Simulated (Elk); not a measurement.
# YbO: near-edge spectrum at the O K edge

```xyz
2
Lattice="0.0000 2.3745 2.3745 2.3745 0.0000 2.3745 2.3745 2.3745 0.0000" Properties=species:S:1:pos:R:3 pbc="T T T"
Yb    0.0000    0.0000    0.0000
O     2.3745    2.3745    2.3745
```

Atoms are numbered in the order listed.

The conventional cell has a = 4.749 Å, b = 4.749 Å, c = 4.749 Å, α = 90.00°, β = 90.00°, γ = 90.00°. Around Yb (atom 1) lie 6 O at 2.37 Å. Around O (atom 2) lie 6 Yb at 2.37 Å.

The cell is the one relaxed in the Materials Project (mp-1216), not relaxed further here; entries there can be hypothetical.

Semilocal functionals without a Hubbard term describe localised f shells poorly; where the shell is localised, the real material differs.

Spin–orbit coupling is left out, though it moves levels of the heavy atoms by tenths of an eV or more.

Theory: DFT, PBE, all-electron APW+lo, Dirac cores, scalar-relativistic bands (Elk 11.2.3 with local patches).

Numerical set-up: a Γ-centred 10×10×10 k mesh, Fermi–Dirac smearing of 0.272 eV, R·Kmax = 8 on the mean sphere radius, lmax = 10, no spin polarisation; no run of a second program bears this one out, and levels, gaps and moments can depend on Elk's basis and start.

The O 1s shell is put among the bands by a local orbital, and Im ε is summed over dipole transitions between independent particles: no core hole and no many-body shifts, Lorentzian width 0.27 eV, then smoothed by a Gaussian of σ = 0.45 eV. The mean is that of the xx, yy and zz components. Energies count from the threshold (the core level to the lowest empty state), 508 eV on the Kohn–Sham scale; measured edges lie higher. Heights depend on the basis, and the smearing of the occupations adds weight just under the threshold. Peak positions grow less certain, by 1 to 2 eV, past some 12 eV over an onset, and fine ripples come from the finite k mesh.

Intensity scaled to 100 at the maximum of the mean:

```tsv
E − threshold (eV)	mean
-1.4	3
-0.7	6
-0.1	11
0.6	21
1.2	37
1.8	59
2.5	80
3.1	86
3.7	73
4.4	52
5.0	47
5.6	57
6.3	58
6.9	52
7.5	62
8.2	85
8.8	100
9.4	88
10.1	56
10.7	40
11.3	32
12.0	21
12.6	17
13.3	20
13.9	27
14.5	34
15.2	32
15.8	22
16.4	12
17.1	8
17.7	8
```

(1) List the distinct peaks of the mean spectrum (prominence of 5 units or more within this range), on the full energy grid.

## Answers

(1) 2.9 eV (87), 5.9 eV (60), 9.0 eV (100), 14.7 eV (35).

Time and hardware: the Elk run behind this (2 atoms in its input) took 66 s of wall time on one thread (processor not recorded).
